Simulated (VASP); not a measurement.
# AlAu (Pm-3m) in VASP: a series of runs, part 2 of 2

VASP 6.6.1. The steps go on from the part before.

## (3) Relaxation of cell and atoms, r2SCAN

The input, INCAR:

```
ALGO = Normal ; EDIFF = 1E-7
EDIFFG = -0.01 ; ENCUT = 600
IBRION = 2 ; ISIF = 3
ISMEAR = -1 ; LASPH = T
LCHARG = F ; LMIXTAU = T
LREAL = F ; LWAVE = F
METAGGA = R2SCAN ; NELM = 80
NSW = 40 ; PREC = Accurate
SIGMA = 0.05
```

The input, KPOINTS:

```
k-points
0
Gamma
  8 8 8
```

The input, POSCAR:

```
AlAu
1.0
    3.2239420000      0.0000000000      0.0000000000
    0.0000000000      3.2239420000      0.0000000000
    0.0000000000      0.0000000000      3.2239420000
Au Al
1 1
Direct
    0.5000000000      0.5000000000      0.5000000000
    0.0000000000      0.0000000000      0.0000000000
```

Potentials or basis: VASP PAW PBE potentials, release 64 (Au, Al).

The run is started by

```
$ cat potpaw_PBE.64/Au/POTCAR potpaw_PBE.64/Al/POTCAR > POTCAR
$ mpirun -np 1 vasp_std > vasp.out
```

OUTCAR:

```text
EDIFF = 1E-7
   EDIFFG = -0.01
   ENCUT = 600
   IBRION = 2
   ISIF = 3
   ISMEAR = -1
   LASPH = T
   LREAL = F
   METAGGA = R2SCAN
   NELM = 80
   NSW = 40
   PREC = Accurate

 ion  position               nearest neighbor table
   1  0.500  0.500  0.500-   2 2.79   2 2.79   2 2.79   2 2.79   2 2.79   2 2.79   2 2.79   2 2.79

   2  0.000  0.000  0.000-   1 2.79   1 2.79   1 2.79   1 2.79   1 2.79   1 2.79   1 2.79   1 2.79

  LATTYP: Found a simple cubic cell.
 ALAT       =     3.2239420000

  Lattice vectors:

 A1 = (   3.2239420000,   0.0000000000,   0.0000000000)
 A2 = (   0.0000000000,   3.2239420000,   0.0000000000)
 A3 = (   0.0000000000,   0.0000000000,   3.2239420000)

Analysis of symmetry for initial positions (statically):
=====================================================================
 Subroutine PRICEL returns:
 Original cell was already a primitive cell.

 Routine SETGRP: Setting up the symmetry group for a
 simple cubic supercell.

 Subroutine GETGRP returns: Found 48 space group operations
 (whereof 48 operations were pure point group operations)
 out of a pool of 48 trial point group operations.

The static configuration has the point symmetry O_h .

Analysis of symmetry for dynamics (positions and initial velocities):
=====================================================================
 Subroutine PRICEL returns:
 Original cell was already a primitive cell.

 Routine SETGRP: Setting up the symmetry group for a
 simple cubic supercell.

 Subroutine GETGRP returns: Found 48 space group operations
 (whereof 48 operations were pure point group operations)
 out of a pool of 48 trial point group operations.

The dynamic configuration has the point symmetry O_h .

 Subroutine INISYM returns: Found 48 space group operations
 (whereof 48 operations are pure point group operations),
 and found     1 'primitive' translations

----------------------------------------------------------------------------------------

                                     Primitive cell

  volume of cell :      33.5090

  direct lattice vectors                    reciprocal lattice vectors
     3.223942000  0.000000000  0.000000000     0.310179277  0.000000000  0.000000000
     0.000000000  3.223942000  0.000000000     0.000000000  0.310179277  0.000000000
     0.000000000  0.000000000  3.223942000     0.000000000  0.000000000  0.310179277
[... 101 lines left out ...]
   IALGO  =     38    algorithm
   IMIX   =      4    mixing-type and parameters
     AMIX     =   0.40;   BMIX     =  1.00
     AMIX_MAG =   1.60;   BMIX_MAG =  1.00
  volume/ion in A,a.u.               =      16.75       113.06
  Fermi-wavevector in a.u.,A,eV,Ry     =   1.223856  2.312752 20.379123  1.497823
  Thomas-Fermi vector in A             =   2.358952
   LORBIT       =      0    0 simple, 1 ext, 2 COOP (PROOUT), +10 PAW based schemes
   METAGGA = R2SCAN    functional components
   LHFCALC =     F    Hartree Fock is set to
   AEXX    =    0.0000 exact exchange contribution
   IVDW    =     0    specifies the selected vdW correction
   LEPSILON=     F    determine dielectric tensor
   LRPA    =     F    only Hartree local field effects (RPA)
 conjugate gradient relaxation of ions
 non-spin polarized calculation
  energy-cutoff  :      600.00
  volume of cell :       33.51
 maximum number of plane-waves:      1141
 NGX is ok and might be reduce to    28
   NGX = 13   NGY = 13   NGZ = 13

--------------------------------------- Ionic step        1  -------------------------------------------

 number of electron      14.0000000 magnetization

 Free energy of the ion-electron system (eV)
  ---------------------------------------------------
  ext. energy  EPLUGINS =         0.00000000
  ---------------------------------------------------
  free energy    TOTEN  =       -57.77030558 eV

  energy without entropy =      -57.76235349  energy(sigma->0) =      -57.76632954

 E-fermi :   9.5458     XC(G=0): -12.4523

 val. band max:        9.5450925790   @ k =   0.5000   0.3750   0.0000
 cond. band min:       9.5675164522   @ k =   0.2500   0.2500   0.1250
 fundamental gap:      0.0224238732
 Fermi energy:         9.5457557274

 k-point     1 :       0.0000    0.0000    0.0000
  band No.  band energies     occupation
      1      -2.4147      2.00000
      2       2.5968      2.00000
      3       2.5968      2.00000
      4       4.5629      2.00000
      5       4.5629      2.00000
      6       4.5629      2.00000
      7      12.5463      0.00000
      8      12.5463      0.00000
      9      12.5463      0.00000
     10      16.9915      0.00000
     11      17.1857      0.00000
[... 393 lines left out ...]
--------------------------------------- Ionic step        3  -------------------------------------------

 number of electron      14.0000003 magnetization

 Free energy of the ion-electron system (eV)
  ---------------------------------------------------
  ext. energy  EPLUGINS =         0.00000000
  ---------------------------------------------------
  free energy    TOTEN  =       -57.79443458 eV

  energy without entropy =      -57.78608641  energy(sigma->0) =      -57.79026050

 E-fermi :  10.1892     XC(G=0): -12.6888

 val. band max:       10.1883542900   @ k =   0.5000   0.3750   0.0000
 cond. band min:      10.2663874709   @ k =   0.5000   0.5000   0.5000
 fundamental gap:      0.0780331809
 Fermi energy:        10.1891997803

 k-point     1 :       0.0000    0.0000    0.0000
  band No.  band energies     occupation
      1      -2.2103      2.00000
      2       2.8965      2.00000
      3       2.8965      2.00000
      4       5.0317      2.00000
      5       5.0317      2.00000
      6       5.0317      2.00000
      7      13.2137      0.00000
      8      13.2137      0.00000
      9      13.2137      0.00000
     10      17.9208      0.00000
     11      18.1565      0.00000
[... 351 lines left out ...]
  FREE ENERGIE OF THE ION-ELECTRON SYSTEM (eV)
  ---------------------------------------------------
  free  energy   TOTEN  =       -57.7944345837 eV

  energy  without entropy=      -57.7860864132  energy(sigma->0) =      -57.79026050

 reached required accuracy - stopping structural energy minimisation
```

Wall time 1.9 min (1 thread of AMD EPYC 9R45 (Zen 5), shared host); peak memory 0.15 GiB.

What came out:

```yaml
Free_energy: -57.7944 eV
Relaxed_volume: 16.04 Å³/atom
Relaxed_cell: a = 3.178 Å, b = 3.178 Å, c = 3.178 Å, α = 90.00°, β = 90.00°, γ = 90.00°
Space_group_after_relaxing_to_0.05_Å: Pm-3m (No. 221)
Energy_gained_by_relaxing: 12.1 meV/atom
Ionic_steps: 3
Pressure_after_relaxing: 0.0 GPa
Band_gap_on_the_k_mesh: none (metal or under the smearing width)
```

Step by step:
```tsv
step	energy change (eV)	largest force (eV/Å)	pressure (GPa)	volume (Å³)
1	0.0000	0.0000	-5.16	33.51
2	-0.0062	0.0000	5.33	30.96
3	-0.0241	0.0000	0.00	32.09
```

Final structure:
```
Au Al
1.0
     3.17774    0.00000    0.00000
     0.00000    3.17774    0.00000
     0.00000    0.00000    3.17774
Au Al
1 1
Direct
  0.50000 0.50000 0.50000
  0.00000 0.00000 0.00000
```

Levels at points of the mesh, in eV from the Fermi level:
```csv
k point,band 4,band 5,band 6,band 7,band 8,band 9,band 10,band 11
"(0.00, 0.00, 0.00)",-5.16,-5.16,-5.16,3.02,3.02,3.02,7.73,7.97
"(0.50, 0.00, 0.00)",-6.16,-6.16,-5.03,-3.61,5.85,7.66,7.66,8.82
"(0.50, 0.50, 0.00)",-5.92,-4.26,-3.96,-3.96,-1.35,1.14,7.96,11.64
"(0.50, 0.50, 0.50)",-4.21,-4.21,0.08,0.82,0.82,0.82,2.50,3.89
```

Caveat: the PAW data sets were made with another functional, which shifts forces and pressure a little. Spin-orbit coupling is left out, which matters for the levels of Au.

## (4) Relaxation of cell and atoms, PBEsol

The input, INCAR:

```
PREC     = Accurate       # precision mode
ENCUT    = 600            # plane-wave cutoff, eV
EDIFF    = 1E-7           # SCF threshold, eV
ISMEAR   = -1             # smearing method
SIGMA    = 0.05           # smearing width, eV
LREAL    = F              # projectors in reciprocal space
LASPH    = T              # aspherical terms in the spheres
NELM     = 60             # most SCF steps
ALGO     = Fast           # electronic algorithm
ISIF     = 3              # what is computed and relaxed
LWAVE    = F              # write WAVECAR
LCHARG   = F              # write CHGCAR
GGA      = PS             # functional
IBRION   = 2              # ionic algorithm
NSW      = 60             # ionic steps
EDIFFG   = -0.01          # ionic threshold
```

The input, KPOINTS:

```
regular mesh
0
Gamma
  8 8 8
```

POSCAR is that of step 3.

Potentials or basis: VASP PAW PBE potentials, release 64 (Au, Al).

The run is started by

```
$ cat potpaw_PBE.64/Au/POTCAR potpaw_PBE.64/Al/POTCAR > POTCAR
$ mpirun -np 1 vasp_std > vasp.out
```

OUTCAR:

```text
PREC = Accurate
   ENCUT = 600
   EDIFF = 1E-7
   ISMEAR = -1
   LREAL = F
   LASPH = T
   NELM = 60
   ISIF = 3
   GGA = PS
   IBRION = 2
   NSW = 60
   EDIFFG = -0.01

 ion  position               nearest neighbor table
   1  0.500  0.500  0.500-   2 2.79   2 2.79   2 2.79   2 2.79   2 2.79   2 2.79   2 2.79   2 2.79

   2  0.000  0.000  0.000-   1 2.79   1 2.79   1 2.79   1 2.79   1 2.79   1 2.79   1 2.79   1 2.79

  LATTYP: Found a simple cubic cell.
 ALAT       =     3.2239420000

  Lattice vectors:

 A1 = (   3.2239420000,   0.0000000000,   0.0000000000)
 A2 = (   0.0000000000,   3.2239420000,   0.0000000000)
 A3 = (   0.0000000000,   0.0000000000,   3.2239420000)

Analysis of symmetry for initial positions (statically):
=====================================================================
 Subroutine PRICEL returns:
 Original cell was already a primitive cell.

 Routine SETGRP: Setting up the symmetry group for a
 simple cubic supercell.

 Subroutine GETGRP returns: Found 48 space group operations
 (whereof 48 operations were pure point group operations)
 out of a pool of 48 trial point group operations.

The static configuration has the point symmetry O_h .

Analysis of symmetry for dynamics (positions and initial velocities):
=====================================================================
 Subroutine PRICEL returns:
 Original cell was already a primitive cell.

 Routine SETGRP: Setting up the symmetry group for a
[... 152 lines left out ...]
  ext. energy  EPLUGINS =         0.00000000
  ---------------------------------------------------
  free energy    TOTEN  =        -8.55780501 eV

  energy without entropy =       -8.55070097  energy(sigma->0) =       -8.55425299

 E-fermi :   9.4560     XC(G=0): -11.6018

 val. band max:        9.4217490055   @ k =   0.5000   0.5000   0.3750
 cond. band min:       9.4748774782   @ k =   0.5000   0.3750   0.0000
 fundamental gap:      0.0531284727
 Fermi energy:         9.4559754220

 k-point     1 :       0.0000    0.0000    0.0000
  band No.  band energies     occupation
      1      -1.8774      2.00000
      2       2.8681      2.00000
      3       2.8681      2.00000
      4       4.7510      2.00000
      5       4.7510      2.00000
      6       4.7510      2.00000
      7      12.2769      0.00000
      8      12.2769      0.00000
      9      12.2769      0.00000
     10      16.0804      0.00000
     11      16.8461      0.00000
[... 393 lines left out ...]
--------------------------------------- Ionic step        3  -------------------------------------------

 number of electron      14.0000003 magnetization

 Free energy of the ion-electron system (eV)
  ---------------------------------------------------
  ext. energy  EPLUGINS =         0.00000000
  ---------------------------------------------------
  free energy    TOTEN  =        -8.58411102 eV

  energy without entropy =       -8.57664076  energy(sigma->0) =       -8.58037589

 E-fermi :  10.1394     XC(G=0): -11.8285

 val. band max:       10.1026489766   @ k =   0.5000   0.5000   0.3750
 cond. band min:      10.1598948426   @ k =   0.5000   0.3750   0.0000
 fundamental gap:      0.0572458660
 Fermi energy:        10.1394009923

 k-point     1 :       0.0000    0.0000    0.0000
  band No.  band energies     occupation
      1      -1.6452      2.00000
      2       3.2054      2.00000
      3       3.2054      2.00000
      4       5.2587      2.00000
      5       5.2587      2.00000
      6       5.2587      2.00000
      7      12.9785      0.00000
      8      12.9785      0.00000
      9      12.9785      0.00000
     10      17.2861      0.00000
     11      17.6299      0.00000
[... 351 lines left out ...]
  FREE ENERGIE OF THE ION-ELECTRON SYSTEM (eV)
  ---------------------------------------------------
  free  energy   TOTEN  =        -8.5841110180 eV

  energy  without entropy=       -8.5766407617  energy(sigma->0) =       -8.58037589

 reached required accuracy - stopping structural energy minimisation
```

CONTCAR:

```text
AlAu
   1.00000000000000
     3.1746056249583012    0.0000000000000000   -0.0000000000000000
     0.0000000000000000    3.1746056249583012   -0.0000000000000000
    -0.0000000000000000   -0.0000000000000000    3.1746056249583012
  Au              Al
     1     1
Direct
     0.5000000000000000    0.5000000000000000    0.5000000000000000
     0.0000000000000000    0.0000000000000000    0.0000000000000000

  0.00000000E+00  0.00000000E+00  0.00000000E+00
  0.00000000E+00  0.00000000E+00  0.00000000E+00
```

Wall time 48 s (1 thread of Intel Xeon Platinum 8488C (Sapphire Rapids), shared host); peak memory 0.17 GiB.

Results:

| Quantity | Value |
| --- | --- |
| Free energy | -8.5841 eV |
| Relaxed volume | 16.00 Å³/atom |
| Relaxed cell | a = 3.175 Å, b = 3.175 Å, c = 3.175 Å, α = 90.00°, β = 90.00°, γ = 90.00° |
| Space group after relaxing (to 0.05 Å) | Pm-3m (No. 221) |
| Energy gained by relaxing | 13.2 meV/atom |
| Ionic steps | 3 |
| Pressure after relaxing | 0.0 GPa |
| Band gap on the k mesh | none (metal or under the smearing width) |

Step by step:
| step | energy change (eV) | largest force (eV/Å) | pressure (GPa) | volume (Å³) |
| --- | --- | --- | --- | --- |
| 1 | 0.0000 | 0.0000 | -5.28 | 33.51 |
| 2 | -0.0104 | 0.0000 | 4.87 | 30.90 |
| 3 | -0.0263 | 0.0000 | -0.04 | 31.99 |

Final structure:
```cif
data_structure
_symmetry_space_group_name_H-M 'P 1'
_symmetry_Int_Tables_number 1
_cell_length_a 3.1746
_cell_length_b 3.1746
_cell_length_c 3.1746
_cell_angle_alpha 90.000
_cell_angle_beta 90.000
_cell_angle_gamma 90.000
_cell_volume 31.99
loop_
_atom_site_label
_atom_site_type_symbol
_atom_site_fract_x
_atom_site_fract_y
_atom_site_fract_z
_atom_site_occupancy
Au1 Au 0.50000 0.50000 0.50000 1
Al1 Al 0.00000 0.00000 0.00000 1
```

Caveat: the PAW data sets were made with another functional, which shifts forces and pressure a little.

## (5) Overview

```tsv
level	potentials or basis	gap on the mesh (eV)	pressure (GPa)	relaxed volume (Å³/atom)
LDA	VASP PAW LDA potentials, release 64 (Au, Al)	none	-0.1	15.67
r2SCAN	VASP PAW PBE potentials, release 64 (Au, Al)	none	0.0	16.04
PBEsol	VASP PAW PBE potentials, release 64 (Au, Al)	none	0.0	16.00
```

Alike in all rows: task relaxation of cell and atoms; no spin polarisation; cell relaxed; k mesh 8 × 8 × 8; cutoff (eV) 600; smearing fermi-dirac 0.05 eV.

Caveats: the PAW data sets were made with another functional, which shifts forces and pressure a little (some runs).

Total energies depend on the potentials used, so only differences within one code and one set of settings carry meaning.
